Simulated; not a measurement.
What a change of settings does to a run on CdAg

Structure from Materials Project entry mp-2642 (possibly hypothetical), not relaxed further.

First run: DFT, PBE, PAW with the program's default frozen-core files, fully relativistic files with spin-orbit coupling.

Command: `dft run input.yaml --threads 1 --pin off --max-ram 2048MiB --backend cpu --events-out ev --progress --plain --runs-dir out` The run took 47 s on 1 thread of Arm Neoverse N1 (shared host), peak memory 0.61 GiB.

```yaml
crystal:
  lattice:
    - [3.3527165, 0.0, 0.0]
    - [0.0, 3.3527165, 0.0]
    - [0.0, 0.0, 3.3527165]
  atoms:
    - { symbol: Cd, position: [0.5, 0.5, 0.5] }
    - { symbol: Ag, position: [0.0, 0.0, 0.0] }
kpoints:
  mp_grid: { grid: [11, 11, 11] }
  band_path:
    path:
      - [0.0, 0.0, 0.0]
      - [0.0, 0.5, 0.0]
      - [0.5, 0.5, 0.0]
      - [0.0, 0.0, 0.0]
      - [0.5, 0.5, 0.5]
      - [0.0, 0.5, 0.0]
      - [0.5, 0.5, 0.5]
      - [0.5, 0.5, 0.0]
    npoints: 5
scf:
  occupations: { method: fermi_dirac, width: 0.05 }
hamiltonian:
  xc: pbe
  pseudopotentials: { kind: paw_fr }
output:
  forces: true
  stress: true
  eigenvalues: true
  efg: { contact_densities: true }
magnetization:
  noncollinear: true
  spin_orbit: true
```

Result: converged; pressure 2.18 GPa; 8 SCF iterations.

A second input differs as follows:

```diff
@@ -22,4 +22,6 @@
 scf:
   occupations: { method: fermi_dirac, width: 0.05 }
+  mixing: { algorithm: anderson, beta: 0.001, ndim: 1 }
+  max_iter: 50
 hamiltonian:
   xc: pbe
```

Problem. Does the change harm the result?

Solution. Not here: the run converged; energy at zero smearing 0.0 meV/atom from the first run; pressure 2.18 GPa; 39 SCF iterations, so the odd setting did no harm in this case.
